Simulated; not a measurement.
# HfCo under pressure

Method: DFT r2SCAN, scalar-relativistic, plane waves, PAW. Run with 500 eV cutoff, 14×14×14 k-mesh, Gaussian smearing of 0.10 eV, collinear spin.

Starting point, cell and atoms relaxed:

```
Hf Co
1.0
     3.16834    0.00000    0.00000
     0.00000    3.16834    0.00000
     0.00000    0.00000    3.16834
Hf Co
1 1
Direct
  0.50000 0.50000 0.50000
  0.00000 0.00000 0.00000
```

Cell and atoms are relaxed at each pressure within the symmetry of the start, at zero temperature, so transitions that lower the symmetry aren't seen. The k-mesh given is that at zero pressure and may differ at others. a, b and c are the lengths of the cell vectors above.

With moments and this functional the run may sit in a state above the lowest one. Spin-orbit coupling is left out, which matters for the bands and energies of heavy elements.

| P (GPa) | V (Å³/atom) | V/V0 | a (Å) | b (Å) | c (Å) |
| --- | --- | --- | --- | --- | --- |
| -1 | 16.01 | 1.007 | 3.176 | 3.176 | 3.176 |
| 0 | 15.90 | 1.000 | 3.168 | 3.168 | 3.168 |
| 1 | 15.80 | 0.993 | 3.161 | 3.161 | 3.161 |
| 4 | 15.50 | 0.975 | 3.141 | 3.141 | 3.141 |
| 12 | 14.84 | 0.933 | 3.096 | 3.096 | 3.096 |
| 25 | 14.00 | 0.880 | 3.037 | 3.037 | 3.037 |
| 50 | 12.85 | 0.808 | 2.951 | 2.951 | 2.951 |
| 90 | 11.59 | 0.729 | 2.852 | 2.852 | 2.852 |

Question: What bulk modulus and pressure derivative fit these points?

Answer: A third-order Birch–Murnaghan fit gives B0 = 153 GPa and B0' = 3.9.

Timing: 8 of the runs behind this (inputs of 2 atoms) needed 2.3 to 4.7 min of wall time each (median 4 min), on one thread of Arm Neoverse N1 or Arm Neoverse V1. Of these: r2SCAN cell relaxation, 2.6 min. Launch command: `dft run input.yaml --threads 1 --pin off --max-ram 2560MiB --backend cpu --events-out ev --progress --plain --runs-dir out`. The hosts were shared with other jobs. The program was a development build.
